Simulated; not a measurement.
**Convergence of ZnPt**

```
Zn Pt
1.0
     2.85086    0.00000    0.00000
     0.00000    2.85086    0.00000
     0.00000    0.00000    3.49456
Zn Pt
1 1
Direct
  0.50000 0.50000 0.50000
  0.00000 0.00000 0.00000
```

Atom numbers follow the list: Zn1, Pt2.

Structure from Materials Project entry mp-894 (possibly hypothetical), not relaxed further.

No spin–orbit coupling, which matters for the heavy atoms here.

The calculation used DFT, r2SCAN, PAW with the program's default frozen-core files, scalar-relativistic.

Settings: a Γ-centred 12×12×9 k mesh, Fermi–Dirac smearing of 0.05 eV, cutoff 500 eV, no spin polarisation; the PAW files were made with PBE, and the program remakes their frozen cores for this functional. One setting is then changed at a time.

```tsv
k mesh	free energy less the base's (meV/atom)	P (GPa)	Vzz Pt2 (10²¹ V/m²)
12×12×9 (base)	0.0	-0.69	17.77
4×4×3	52.5	-0.70	7.21
6×6×4	?	-1.32	11.12
9×9×7	?	-0.52	19.52
17×17×13	2.5	-0.68	18.90
```

Give the missing entry: row "9×9×7", column "free energy less the base's (meV/atom)".

5.4.

Fill in "free energy less the base's (meV/atom)" for the row "6×6×4".

-20.4.

Cost: 5 timed runs behind this (inputs of 2 atoms) needed 2.8 to 28 s of wall time each (median 4 s), on one thread of Arm Neoverse V1 (where recorded). Some hosts were shared, so the times are rough. The program was a development build.
